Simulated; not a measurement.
Migration of Au in Si

Method: DFT PBEsol, scalar-relativistic, plane waves, PAW. Run with 420 eV cutoff, 3×3×3 k-mesh, Gaussian smearing of 0.02 eV, no spin polarisation.

Host crystal, relaxed:

```
Si
1.0
     0.00000    2.71692    2.71692
     2.71692    0.00000    2.71692
     2.71692    2.71692    0.00000
Si
2
Direct
  0.75000 0.75000 0.75000
  0.50000 0.50000 0.50000
```

In a supercell of 16 host sites with charge +1, interstitial Au hops to an equivalent place, moving 1.91 Å between the relaxed ends. Climbing-image nudged elastic band at fixed cell with images 0 (start) to 4 (end), the path measured over all atoms, converged to 0.05 eV/Å; the order of the saddle wasn't checked, and the small cell leaves errors of about a tenth of an eV.

Supercell rows in host cell vectors: 0 -2 2; 0 0 2; -2 0 2. Au was set at (0.000, 0.000, 0.000) of the host cell.

At the relaxed start Au has 4 Si at 2.43 Å, 2 Si at 2.50 Å, 1 Si at 3.15 Å, 1 Si at 3.17 Å.

Spin-orbit coupling is left out, which matters for the bands and energies of heavy elements.

Question: What barrier does the band give, and what surrounds the atom at the top?

Answer: 0.29 eV at image 2, where Au has 2 Si at 2.43 Å, 1 Si at 2.47 Å, 2 Si at 2.50 Å, 2 Si at 2.73 Å, 2 Si at 2.80 Å.

Cost: 1 run of about 6.4 core-minutes, on Arm Neoverse V2 (shared hosts).